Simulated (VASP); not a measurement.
Wanted: the native input for a VASP 6.6.1 run.

```
Task                   : single point
Functional             : PBE
Potentials or basis    : VASP PAW PBE potentials, release 64 (Tl_d, F)
Cutoff                 : 520 eV
k mesh                 : 9 × 9 × 9
Occupations            : fermi-dirac, width 0.01 eV
Spin                   : no spin polarisation
Dipole correction      : no
Further INCAR settings : ALGO = Normal; EDIFF = 1e-07; NBANDS = 17
```

The structure of TlF lies in POSCAR:

```
TlF
1.0
    0.0000000000      2.7475000000      3.0400000000
    2.5900000000      0.0000000000      3.0400000000
    2.5900000000      2.7475000000      0.0000000000
Tl F
1 1
Direct
    0.0000000000      0.0000000000      0.0000000000
    0.5000000000      0.5000000000      0.5000000000
```

The input as run:

INCAR

```
SYSTEM = TlF
  ALGO = Normal
  EDIFF = 1E-7
  ENCUT = 520
  GGA = PE
  ISIF = 2
  ISMEAR = -1
  LASPH = .TRUE.
  LCHARG = .FALSE.
  LREAL = .FALSE.
  LWAVE = .FALSE.
  NBANDS = 17
  NELM = 100
  PREC = Accurate
  SIGMA = 0.01
```

KPOINTS

```
k-points
0
G
  9 9 9
  0 0 0
```

Potentials or basis: VASP PAW PBE potentials, release 64 (Tl_d, F).

Run with:

```console
$ cat potpaw_PBE.64/Tl_d/POTCAR potpaw_PBE.64/F/POTCAR > POTCAR
$ mpirun -np 1 vasp_std > vasp.out
```

Results of the run:

```
Pressure               : 3.6 GPa
Band gap on the k mesh : 2.27 eV, direct
```

Caveat: spin-orbit coupling is left out, which as a rule narrows the gap of such compounds by several tenths of an eV; an odd mesh through Γ misses points on the zone boundary, where band edges often lie.

Wall time 67 s on 1 thread of Intel(R) Xeon(R) Platinum 8488C (Sapphire Rapids), on a shared host, peak memory 0.22 GiB.
